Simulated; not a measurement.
# ZrSi (Cmcm): reference runs

Aim: a first look at ZrSi with PBE, on the cell as given and on a disturbed one.

Program: an electronic-structure code. These are calculated values, not measurements. Logs are shortened: lines on timing, memory, paths and dates and some standing lists are left out, and cuts for length are marked.

## Step 1: Starting point

It takes space group Cmcm (No. 63, orthorhombic). Conventional cell: a = 3.764 Å, b = 9.917 Å, c = 3.748 Å, α = 90.00°, β = 90.00°, γ = 90.00°. Zr (site symmetry m2m) has 7 Si at 2.74 to 2.91 Å as nearest neighbours. Si (site symmetry m2m) is surrounded by 2 Si at 2.43 Å and 5 Zr at 2.74 to 2.75 Å.

## Step 2: Single point, PBE

File input.yaml:

```yaml
crystal:
  lattice:
    - [1.882, -4.9585, 0.0]
    - [1.882, 4.9585, 0.0]
    - [0.0, 0.0, 3.748]
  atoms:
    - { symbol: Zr, position: [0.6456, 0.3544, 0.25] }
    - { symbol: Zr, position: [0.3544, 0.6456, 0.75] }
    - { symbol: Si, position: [0.9224, 0.0776, 0.25] }
    - { symbol: Si, position: [0.0776, 0.9224, 0.75] }
hamiltonian:
  xc: pbe
  pseudopotentials: { kind: paw }
kpoints:
  mp_grid: { grid: [8, 8, 7] }
scf:
  occupations: { method: fermi_dirac, width: 0.05 }
output:
  forces: true
  stress: true
  eigenvalues: true
```

Potentials or basis: built-in PAW.

Command:

```
> dft run input.yaml --threads 2 --pin off --max-ram 5120MiB --backend cpu --events-out ev --progress --plain --runs-dir out
```

The program printed:

```text
Warning: RAYON_NUM_THREADS=2 ignored (pool sized by the plan → 2); use --threads N
Engine: dft, x86_64-unknown-linux-gnu
Pseudopotentials: kind: paw
Pseudopotential: Zr, paw, valence charge 12, recommended cutoff 420 eV (normal), Zr.paw
Pseudopotential: Si, paw, valence charge 4, recommended cutoff 420 eV (normal), Si.paw
Functional definition: PBE
  parameter kappa = 0.804
  parameter beta = 0.06672455060314922
  exchange = pbe_x(kappa = kappa, mu = beta*pi^2/3)
  correlation = pbe_c(beta = beta)
Crystal: 4 atoms, lattice volume = 69.952 Å³
Basis set: ecut = 420 eV, 1359 PW (Γ), exchange–correlation on 72×72×54 points (8 copies of the dense FFT grid, shifted against one another)
Bands: 20, of which v1, the nominal top of the filled ones, is band 16 counted from 1 (15 counted from 0)
Symmetry: 8 space group operations
Space group: Cmcm (ITA 63), of the structure as read, at distance tolerance 4.1e-5 Å
k-points: 84 of 448
Non-local potential: Zr, projectors of the file, l = 0: 3, l = 1: 2, l = 2: 2, l = 3: 2
Non-local potential: Si, projectors of the file, l = 0: 2, l = 1: 2, l = 2: 2
PAW form: soft (Blöchl's): semilocal exchange-correlation on the pseudo side does not see the compensation charge
PAW one-centre angular grid: Zr, 590 points (default); XC on 64 Gauss nodes
PAW one-centre angular grid: Si, 110 points (default); XC on 64 Gauss nodes
Initial density: superposition of atomic densities (neutral atoms: chi_scale 0, normalization atom), corrected by the library's trained network
Initial wavefunctions: pseudopotential atomic-orbital guess
Functional: x = pbe(κ = 0.804, μ = 0.2195149727645171), c = pbe(β = 0.06672455060314922)
SCF iter   1: F=—  HF=-9643.080152 eV  |F-HF|=—  |Δ(HF+E_count)|=         —  Δρ=2.52e-3  dr2=9.85e-3  ethr=1.77e-3  ⟨swp⟩=5.5  Hψ=8537  notcnv=0
preconditioner: auto → Kerker (q_TF=auto, 2.395 Å⁻¹)  [metal: Δε(μ)=0.034 eV  Ē_g=5.854 eV  σ=0.050 eV  W_gap=0.17  n_scr=12 (ndim 8)  ℏωp=17.8 eV  f_vac=0.000  D(μ)=1.09/eV (n_scr^D=2)]
SCF iter   2: F=—  HF=-9643.078356 eV  |F-HF|=—  |Δ(HF+E_count)|=   1.80e-3  Δρ=1.38e-3  dr2=2.72e-3  ethr=3.08e-5  ⟨swp⟩=1.2  Hψ=2374  notcnv=0
SCF iter   3: F=—  HF=-9643.077817 eV  |F-HF|=—  |Δ(HF+E_count)|=   5.39e-4  Δρ=2.85e-4  dr2=9.72e-5  ethr=8.50e-6  ⟨swp⟩=2.0  Hψ=2325  notcnv=0
SCF iter   4: F=—  HF=-9643.077800 eV  |F-HF|=—  |Δ(HF+E_count)|=   1.71e-5  Δρ=5.33e-5  dr2=1.38e-6  ethr=3.04e-7  ⟨swp⟩=2.0  Hψ=2606  notcnv=0
SCF iter   5: F=—  HF=-9643.077800 eV  |F-HF|=—  |Δ(HF+E_count)|=   9.05e-8  Δρ=1.25e-5  dr2=1.22e-7  ethr=4.31e-9  ⟨swp⟩=2.6  Hψ=2641  notcnv=0
SCF iter   6: F=-9643.077800 eV  HF=-9643.077800 eV  |F-HF|=2.66e-10  |Δ(HF+E_count)|=   6.57e-9  Δρ=1.87e-6  dr2=1.93e-9  ethr=3.13e-10  ⟨swp⟩=4.8  Hψ=6448  notcnv=0
SCF 1 converged in 6 iterations: F = -9643.077800 eV  dr2 = 1.93e-9
SCF converged after 6 iterations
Free energy (F): -9643.077800 eV
Harris-Foulkes:  -9643.077800 eV  (|F-HF|=2.66e-10)
Internal energy: -9643.069020 eV  (E = F + TS)
E sigma→0 (E₀):  -9643.073410 eV
Entropy (-TS):   -0.008780 eV (-2.195 meV/atom)
Fermi energy:    13.734546 eV
--- Per-component energies (eV) ---
  E_band       = -142.206030
  E_kinetic    = 754.187125
  E_local      = -1330.600108  (includes V_loc(G=0)·N_el)
  E_nonlocal   = 210.537934
  E_hartree    = 435.466454
  E_xc         = -438.376816
  E_vxc        = -481.724051  (∫ρ·V_xc dr)
  E_paw        = -6933.582695  (= ΣΔE_a)
  E_vpaw       = -165.540123  (= ΣTr[D̂ρ^β])
  E_aug_tail   = 0.000061  (compensation charges beyond the density's cutoff)
  E_ewald      = -2340.700974
  E_smearing   = -0.008780  (= −TS)
  E_closure    = 0.000000  (closes the sum)
  Σ components = -9643.077800   (vs F -9643.077800, Δ=0.00e0)
--- Forces (eV/Å), atoms counted from 1 ---
  atom   1  Zr     0.00000000     0.04546055     0.00000000
  atom   2  Zr     0.00000000    -0.04546055     0.00000000
  atom   3  Si     0.00000000     0.10864687     0.00000000
  atom   4  Si     0.00000000    -0.10864687     0.00000000
  max |Σ_I F_I| component: 0.00e0 eV/Å
--- Stress (GPa, compression-positive) ---
        1.421338       0.000000       0.000000
        0.000000       1.935600       0.000000
        0.000000       0.000000       2.022691
  P = ⅓ Tr σ = 1.7932 GPa (17.932 kbar)
--- Band table (eV; the first three rows and the last of 84) ---
  k-point 0: bands = ["-34.9781", "-34.9037", "-13.2474", "-13.0861", "-13.0691", "-12.9480", "-12.8612", "-12.8441", "2.2716", "6.8275", "10.3408", "11.1326", "11.1418", "11.2327", "12.9659", "14.2044", "14.2558", "14.8708", "15.2292", "15.7837"]
  k-point 1: bands = ["-34.9731", "-34.9060", "-13.2267", "-13.1046", "-13.0604", "-12.9512", "-12.8989", "-12.8590", "2.5036", "6.9025", "9.7741", "10.5126", "11.1336", "12.1528", "12.6321", "13.2121", "14.1570", "15.0518", "15.6486", "15.8637"]
  k-point 2: bands = ["-34.9598", "-34.9133", "-13.1730", "-13.1396", "-13.0374", "-12.9845", "-12.9618", "-12.9037", "3.1720", "6.6365", "8.9509", "10.9168", "10.9702", "11.7242", "12.0838", "12.3857", "14.6251", "15.5404", "15.9270", "16.3160"]
  k-point 83: bands = ["-34.9375", "-34.9305", "-13.2921", "-13.2766", "-13.0171", "-12.9731", "-12.8638", "-12.8563", "4.5836", "5.8201", "8.3892", "9.5571", "11.7226", "11.8968", "12.1814", "12.9047", "13.9502", "14.7593", "14.8957", "15.4953"]
```

Run time: 3.4 s. Hardware: 2 threads of Intel Xeon at 2.70GHz, shared host; peak memory 0.43 GiB.

Results:

- Free energy: -9643.0778 eV
- Pressure: 1.8 GPa
- Largest force: 0.109 eV/Å
- Band gap on the k mesh: none (metal or under the smearing width)

Forces in eV/Å, atoms in the order of the input:
```
Zr   0.000  0.045  0.000
Zr   0.000 -0.045  0.000
Si   0.000  0.109  0.000
Si   0.000 -0.109  0.000
```

Levels at points of the mesh, in eV from the Fermi level:
```
             k point  band 14  band 15  band 16  band 17  band 18  band 19
  (0.00, 0.00, 0.00)    -2.50    -0.77     0.47     0.52     1.14     1.49
 (0.00, -0.50, 0.00)    -2.55    -1.29    -0.48     0.49     1.00     2.28
(-0.50, -0.50, 0.00)    -2.19    -1.79     0.44     1.14     1.19     1.48
```

## Step 3: Single point, PBE (atoms moved at random, drawn with an rms of 0.05 Å)

File input.yaml:

```yaml
crystal:
  lattice:
    - [1.882, -4.9585, 0.0]
    - [1.882, 4.9585, 0.0]
    - [0.0, 0.0, 3.748]
  atoms:
    - { symbol: Zr, position: [0.640855, 0.346856, 0.23391] }
    - { symbol: Zr, position: [0.350236, 0.64467, 0.757038] }
    - { symbol: Si, position: [0.917899, 0.076534, 0.239473] }
    - { symbol: Si, position: [0.05634, 0.911832, 0.761474] }
hamiltonian:
  xc: pbe
  pseudopotentials: { kind: paw }
kpoints:
  mp_grid: { grid: [8, 8, 7] }
scf:
  occupations: { method: fermi_dirac, width: 0.05 }
output:
  forces: true
  stress: true
  eigenvalues: true
```

Potentials or basis: built-in PAW.

Command:

```
> dft run input.yaml --threads 2 --pin off --max-ram 5120MiB --backend cpu --events-out ev --progress --plain --runs-dir out
```

The program printed:

```text
Warning: RAYON_NUM_THREADS=2 ignored (pool sized by the plan → 2); use --threads N
Engine: dft, x86_64-unknown-linux-gnu
Pseudopotentials: kind: paw
Pseudopotential: Zr, paw, valence charge 12, recommended cutoff 420 eV (normal), Zr.paw
Pseudopotential: Si, paw, valence charge 4, recommended cutoff 420 eV (normal), Si.paw
Functional definition: PBE
  parameter kappa = 0.804
  parameter beta = 0.06672455060314922
  exchange = pbe_x(kappa = kappa, mu = beta*pi^2/3)
  correlation = pbe_c(beta = beta)
Crystal: 4 atoms, lattice volume = 69.952 Å³
Basis set: ecut = 420 eV, 1359 PW (Γ), exchange–correlation on 72×72×54 points (8 copies of the dense FFT grid, shifted against one another)
[... 39 lines left out ...]
  E_ewald      = -2339.540763
  E_smearing   = -0.008567  (= −TS)
  E_closure    = 0.000000  (closes the sum)
  Σ components = -9642.976287   (vs F -9642.976287, Δ=0.00e0)
--- Forces (eV/Å), atoms counted from 1 ---
  atom   1  Zr    -0.22167589     0.41382935     0.85910839
  atom   2  Zr    -0.15080646     0.07093810    -0.62816618
  atom   3  Si     0.01531875     0.09846846     0.86998609
  atom   4  Si     0.35716473    -0.58324415    -1.10093335
  max |Σ_I F_I| component: 8.23e-6 eV/Å
--- Stress (GPa, compression-positive) ---
        1.687912      -0.040446      -0.158888
       -0.040446       2.648473      -0.086151
       -0.158888      -0.086151       2.692705
  P = ⅓ Tr σ = 2.3430 GPa (23.430 kbar)
--- Band table (eV; the first three rows and the last of 226) ---
  k-point 0: bands = ["-34.9792", "-34.9005", "-13.2487", "-13.0860", "-13.0750", "-12.9397", "-12.8649", "-12.8395", "2.2193", "6.8803", "10.3070", "11.0541", "11.1394", "11.1768", "12.9639", "14.1851", "14.3264", "14.8975", "15.3135", "15.7610"]
  k-point 1: bands = ["-34.9743", "-34.9028", "-13.2294", "-13.1051", "-13.0658", "-12.9434", "-12.8983", "-12.8560", "2.4490", "6.9456", "9.6927", "10.5425", "11.0780", "12.1125", "12.6343", "13.2478", "14.2155", "15.0488", "15.6730", "15.8739"]
  k-point 2: bands = ["-34.9614", "-34.9097", "-13.1819", "-13.1403", "-13.0418", "-12.9801", "-12.9550", "-12.8971", "3.1097", "6.6337", "8.9199", "10.9348", "10.9468", "11.7083", "12.1318", "12.4092", "14.6427", "15.5158", "15.9611", "16.3013"]
  k-point 225: bands = ["-34.9423", "-34.9238", "-13.2940", "-13.2763", "-13.0230", "-12.9650", "-12.8654", "-12.8511", "4.4821", "5.7969", "8.4145", "9.6003", "11.7104", "11.9397", "12.1819", "13.0154", "13.8608", "14.7412", "14.8279", "15.4381"]
```

Run time: 15 s. Hardware: 2 threads of Intel Xeon at 2.70GHz, shared host; peak memory 0.55 GiB.

What came out:

```yaml
Free_energy: -9642.9763 eV
Pressure: 2.3 GPa
Largest_force: 1.296 eV/Å
Band_gap_on_the_k_mesh: none (metal or under the smearing width)
```

Forces on the atoms (eV/Å):
```
Zr  -0.222  0.414  0.859
Zr  -0.151  0.071 -0.628
Si   0.015  0.098  0.870
Si   0.357 -0.583 -1.101
```

Stress tensor (GPa, compression positive):
```
 1.69 -0.04 -0.16
-0.04  2.65 -0.09
-0.16 -0.09  2.69
```

Levels at points of the mesh, in eV from the Fermi level:
```tsv
k point	band 13	band 14	band 15	band 16	band 17	band 18	band 19	band 20
(0.00, 0.00, 0.00)	-2.60	-2.56	-0.77	0.45	0.59	1.16	1.58	2.02
(0.00, -0.50, 0.00)	-3.52	-2.47	-1.23	-0.57	0.35	1.03	2.25	2.32
(-0.50, 0.00, 0.00)	-3.52	-2.50	-1.27	-0.59	0.41	1.11	2.29	2.31
(-0.50, -0.50, 0.00)	-2.29	-2.22	-1.79	0.44	1.20	1.25	1.58	1.86
```
